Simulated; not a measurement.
## Ti: the effect of functional

Ti:

```
CELL_PARAMETERS angstrom
4.53672 0.00000 0.00000
-2.26836 3.92892 0.00000
0.00000 0.00000 2.80728
ATOMIC_POSITIONS crystal
Ti 0.66667 0.33333 0.50000
Ti 0.33333 0.66667 0.50000
Ti 0.00000 0.00000 0.00000
```

This isn't the form of Ti at room conditions, which is hcp.

The cell isn't the ideal one: volume scaled by 0.98.

Alike in all runs:

```yaml
Program: an electronic-structure code
Task: single point
Potentials_or_basis: all-electron LAPW, scalar-relativistic
Basis_error_allowed: 0.002 eV/atom
k_mesh: 7 × 7 × 9
Occupations: fermi-dirac, width 0.05 eV
Spin: no spin polarisation
```

| functional | cutoff | pressure (GPa) |
| --- | --- | --- |
| LDA | 244 eV (chosen from the basis error) | -6.0 |
| PBEsol | 245 eV (chosen from the basis error) | -1.5 |
| r2SCAN | 246 eV (chosen from the basis error) | ? |

Q: What does the run with functional r2SCAN give?

A: Pressure 2.4 GPa.

Wall times with 3 atoms in the input: LDA single point, 8.8 s; r2SCAN single point, 10 s; PBEsol single point, 11 s. They ran on 2 threads of AMD EPYC 7R43 (Zen 3). This isn't a like-for-like benchmark. The hosts were shared, so the times are rough. The program was a development build.
